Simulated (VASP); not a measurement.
# Si18PN23 (a cell with a defect) in VASP: further runs, part 2 of 2

VASP 6.6.1. The steps go on from the part before.

## Step 3: Single point, PBE

Contents of INCAR:

```
SYSTEM = Si18PN23
PREC = Accurate ; ENCUT = 520
EDIFF = 1E-6 ; ISMEAR = -1
SIGMA = 0.01 ; LREAL = Auto
LASPH = .TRUE. ; NELM = 80
ALGO = Fast ; ISIF = 2
LWAVE = .FALSE. ; LCHARG = .FALSE.
GGA = PE ; NBANDS = 123
```

Contents of KPOINTS:

```
Automatic mesh
0
G
  3 3 2
  0 0 0
```

Contents of POSCAR:

```
Si18PN23
1.0
    7.6044000000      0.0000000000      0.0000000000
   -3.8022000000      6.5856035805      0.0000000000
    0.0000000000      0.0000000000      8.7189000000
Si N P
18 23 1
Direct
    0.7684770000      0.1745570000      0.0833333333
    0.7684770000      0.1745570000      0.4166666667
    0.7684770000      0.1745570000      0.7500000000
    0.5939200000      0.7684770000      0.2500000000
    0.5939200000      0.7684770000      0.5833333333
    0.5939200000      0.7684770000      0.9166666667
    0.8254430000      0.5939200000      0.0833333333
    0.8254430000      0.5939200000      0.4166666667
    0.8254430000      0.5939200000      0.7500000000
    0.2315230000      0.8254430000      0.2500000000
    0.2315230000      0.8254430000      0.5833333333
    0.2315230000      0.8254430000      0.9166666667
    0.4060800000      0.2315230000      0.0833333333
    0.4060800000      0.2315230000      0.4166666667
    0.4060800000      0.2315230000      0.7500000000
    0.1745570000      0.4060800000      0.2500000000
    0.1745570000      0.4060800000      0.5833333333
    0.1745570000      0.4060800000      0.9166666667
    0.0305000000      0.3302400000      0.0833333333
    0.0305000000      0.3302400000      0.4166666667
    0.0305000000      0.3302400000      0.7500000000
    0.7002600000      0.0305000000      0.2500000000
    0.7002600000      0.0305000000      0.5833333333
    0.7002600000      0.0305000000      0.9166666667
    0.6697600000      0.7002600000      0.0833333333
    0.6697600000      0.7002600000      0.4166666667
    0.6697600000      0.7002600000      0.7500000000
    0.9695000000      0.6697600000      0.2500000000
    0.9695000000      0.6697600000      0.5833333333
    0.9695000000      0.6697600000      0.9166666667
    0.2997400000      0.9695000000      0.0833333333
    0.2997400000      0.9695000000      0.4166666667
    0.2997400000      0.9695000000      0.7500000000
    0.3302400000      0.2997400000      0.2500000000
    0.3302400000      0.2997400000      0.5833333333
    0.3302400000      0.2997400000      0.9166666667
    0.6666666667      0.3333333333      0.4166666667
    0.6666666667      0.3333333333      0.7500000000
    0.3333333333      0.6666666667      0.2500000000
    0.3333333333      0.6666666667      0.5833333333
    0.3333333333      0.6666666667      0.9166666667
    0.6666666667      0.3333333333      0.0833333333
```

Potentials or basis: VASP PAW PBE potentials, release 64 (Si, N, P).

The run is started by

```sh
$ cat potpaw_PBE.64/Si/POTCAR potpaw_PBE.64/N/POTCAR potpaw_PBE.64/P/POTCAR > POTCAR
$ mpirun -np 1 vasp_std > vasp.out
```

OUTCAR:

```text
SYSTEM = Si18PN23
   PREC = Accurate
   ENCUT = 520
   EDIFF = 1E-6
   ISMEAR = -1
   LREAL = Auto
   LASPH = .TRUE.
   NELM = 80
   ISIF = 2
   GGA = PE

 ion  position               nearest neighbor table
   1  0.768  0.175  0.083-  42 1.73  24 1.74  22 1.74  19 1.74   3 2.91   2 2.91   7 3.00  13 3.00
                             6 3.05  18 3.05   4 3.05  16 3.05
   2  0.768  0.175  0.417-  37 1.73  23 1.74  22 1.74  20 1.74   3 2.91   1 2.91   8 3.00  14 3.00
                             5 3.05  17 3.05   4 3.05  16 3.05
   3  0.768  0.175  0.750-  38 1.73  24 1.74  23 1.74  21 1.74   1 2.91   2 2.91   9 3.00  15 3.00
                             5 3.05   6 3.05  17 3.05  18 3.05
   4  0.594  0.768  0.250-  39 1.73  26 1.74  25 1.74  22 1.74   5 2.91   6 2.91  16 3.00  10 3.00
                             1 3.05   2 3.05   7 3.05   8 3.05
   5  0.594  0.768  0.583-  40 1.73  26 1.74  27 1.74  23 1.74   4 2.91   6 2.91  17 3.00  11 3.00
                             2 3.05   8 3.05   3 3.05   9 3.05
   6  0.594  0.768  0.917-  41 1.73  25 1.74  27 1.74  24 1.74   4 2.91   5 2.91  18 3.00  12 3.00
                             1 3.05   7 3.05   3 3.05   9 3.05
   7  0.825  0.594  0.083-  42 1.73  30 1.74  28 1.74  25 1.74   9 2.91   8 2.91   1 3.00  13 3.00
                            12 3.05   6 3.05  10 3.05   4 3.05
[... 308 lines left out ...]
      4      -9.7590      2.00000
      5      -9.7590      2.00000
      6      -9.0604      2.00000
[... 655 lines left out ...]
    107      13.0721      0.00000
    108      13.1011      0.00000
 [bands above 108 left out]

------------------------ aborting loop because EDIFF is reached ----------------------------------------

  FORCE on cell =-STRESS in cart. coord.  units (eV):
  Direction    XX          YY          ZZ          XY          YZ          ZX
  --------------------------------------------------------------------------------------
  -------------------------------------------------------------------------------------
  Total       64.8828818     64.8828818     19.3907814     -0.0000002      0.0000000      0.0000000
  in kB      238.0775687    238.0775687     71.1514343     -0.0000008      0.0000000      0.0000000
  external PRESSURE =     182.4355239 kB  Pullay stress =       0.0000000 kB

 VOLUME and BASIS-vectors are now :
 -----------------------------------------------------------------------------
  energy-cutoff  :      520.00
  volume of cell :      436.64
      direct lattice vectors                 reciprocal lattice vectors
     7.604400000  0.000000000  0.000000000     0.131502814  0.075923185  0.000000000
    -3.802200000  6.585603580  0.000000000     0.000000000  0.151846370  0.000000000
     0.000000000  0.000000000  8.718900000     0.000000000  0.000000000  0.114693367

 POSITION                                       TOTAL-FORCE (eV/Angst)
 -----------------------------------------------------------------------------------
      5.18011      1.14956      0.72657        13.332879    -10.121386      0.000000
      5.18011      1.14956      3.63288         0.077527     -0.079192      0.030674
      5.18011      1.14956      6.53918         0.077527     -0.079192     -0.030674
      1.59450      5.06088      2.17972        -0.032382      0.019353      0.019304
      1.59450      5.06088      5.08602        -0.019942     -0.029169      0.000000
      1.59450      5.06088      7.99233        -0.032382      0.019353     -0.019304
[... 34 lines left out ...]
     -0.00000      4.39040      7.99233        -0.000000     -0.000000     -0.004643
      3.80220      2.19520      0.72657        -0.000000     -0.000000      0.000000
 -----------------------------------------------------------------------------------
    total drift:                                0.000002      0.000000     -0.000004

  FREE ENERGIE OF THE ION-ELECTRON SYSTEM (eV)
  ---------------------------------------------------
  free  energy   TOTEN  =      -327.9422741000 eV

  energy  without entropy=     -327.9422741000  energy(sigma->0) =     -327.94227410
```

It took 13 min on 1 thread of Intel Xeon Platinum 8375C at 2.90GHz (Ice Lake), shared host; peak memory 0.65 GiB.

Results:

- Free energy: -327.9423 eV
- Pressure: 18.2 GPa
- Largest force: 16.739 eV/Å
- Band gap on the k mesh: 3.67 eV, indirect (least direct gap 3.73 eV)

Forces in eV/Å, atoms in the order of the input:
```
Si   13.333 -10.121   0.000
Si    0.078  -0.079   0.031
Si    0.078  -0.079  -0.031
Si   -0.032   0.019   0.019
Si   -0.020  -0.029   0.000
Si   -0.032   0.019  -0.019
Si    2.099  16.607   0.000
Si    0.030   0.107   0.031
Si    0.030   0.107  -0.031
Si   -0.001  -0.038   0.019
Si    0.035  -0.003   0.000
Si   -0.001  -0.038  -0.019
Si  -15.432  -6.486   0.000
Si   -0.107  -0.028   0.031
Si   -0.107  -0.028  -0.031
Si    0.033   0.018   0.019
Si   -0.015   0.032   0.000
Si    0.033   0.018  -0.019
N     0.480   0.025   0.000
N    -0.071  -0.049   0.025
N    -0.071  -0.049  -0.025
N     0.276  -0.509   0.294
N     0.013  -0.011   0.000
N     0.276  -0.509  -0.294
N    -0.262   0.403   0.000
N     0.078  -0.037   0.025
N     0.078  -0.037  -0.025
N     0.302   0.493   0.294
N     0.003   0.017   0.000
N     0.302   0.493  -0.294
N    -0.218  -0.428   0.000
N    -0.007   0.086   0.025
N    -0.007   0.086  -0.025
N    -0.578   0.015   0.294
N    -0.017  -0.006   0.000
N    -0.578   0.015  -0.294
N     0.000   0.000   0.190
N     0.000   0.000  -0.190
N     0.000   0.000   0.005
N     0.000   0.000   0.000
N     0.000   0.000  -0.005
P     0.000   0.000   0.000
```

Caveat: so large a pressure means that the cell lies far from this level's equilibrium, or that cutoff or potentials fall short.
